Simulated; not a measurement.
What moves the field gradients of HS2NO4F2?

Cell of run 1: a computed structure from the Materials Project (it need not be an observed phase), atoms as given.

Space group P2_1 (No. 4); a = 5.2968, b = 7.9784, c = 6.9264 Å, β = 100.36°.

```csv
site,Wyckoff,site symmetry,x,y,z
H,2a,1,0.0414,0.0044,0.7799
S3,2a,1,0.6764,0.9323,0.8952
S5,2a,1,0.7710,0.2097,0.6334
N,2a,1,0.8469,0.0284,0.7514
O9,2a,1,0.7976,0.7761,0.9490
O11,2a,1,0.4112,0.9495,0.8135
O13,2a,1,0.6371,0.3189,0.7419
O15,2a,1,0.9906,0.2562,0.5548
F17,2a,1,0.7266,0.0469,0.0851
F19,2a,1,0.5639,0.1410,0.4574
```

One atom of each set is listed.

All runs are DFT with the program (plane waves and PAW, scalar-relativistic unless spin–orbit coupling is named, Γ-centred meshes, Fermi–Dirac smearing where given) in this cell.

Run 1: PBE, atoms as given; 420 eV, 5×3×4 k-points, smearing 0.02 eV.
Run 2: r2SCAN, atoms as given; 500 eV, 5×3×4 k-points, smearing 0.02 eV.
Run 3: PBE, gradients read without the response of the cores, atoms as given; 420 eV, 5×3×4 k-points, smearing 0.02 eV.

| run | S3 V_zz (η) | S5 V_zz (η) | F17 V_zz (η) | F19 V_zz (η) |
| --- | --- | --- | --- | --- |
| 1 | -8.05 (0.86) | -8.93 (0.58) | 24.4 (0.05) | 24.3 (0.10) |
| 2 | ? | ? | ? | ? |
| 3 | -7.99 (0.84) | -8.85 (0.56) | 24.9 (0.05) | 24.9 (0.09) |

V_zz in 10²¹ V/m²; 4 of the 10 sets of like atoms are followed.

(1) Estimate the row of run 2.

Answers

(1) S3: -8.67 (0.88); S5: -9.59 (0.60); F17: 25.3 (0.05); F19: 25.3 (0.09). It lies nearest to run 3, from whose tensors on these sites it differs by 0.79 at most (largest principal value of the difference, on S3). Taken one at a time, the functional (r2SCAN with its higher cutoff) moves the tensors on these sites by up to 0.99 (largest principal value of the change, on F17), the response of the cores by 0.57 (F17).

In runs 1, 2, 3 the atoms aren't at the calculated equilibrium (largest force 0.50, 0.83, 0.50 eV/Å).

Run times: 3 timed runs behind this (inputs of 20 atoms) took 73 s to 2.7 min of wall time each, on one thread of Arm Neoverse V1. Launch command: `dft run input.yaml --threads 1 --pin off --max-ram 2560MiB --backend cpu --events-out ev --progress --plain --runs-dir out`. The hosts were shared, so the times are rough. The program was a development build.
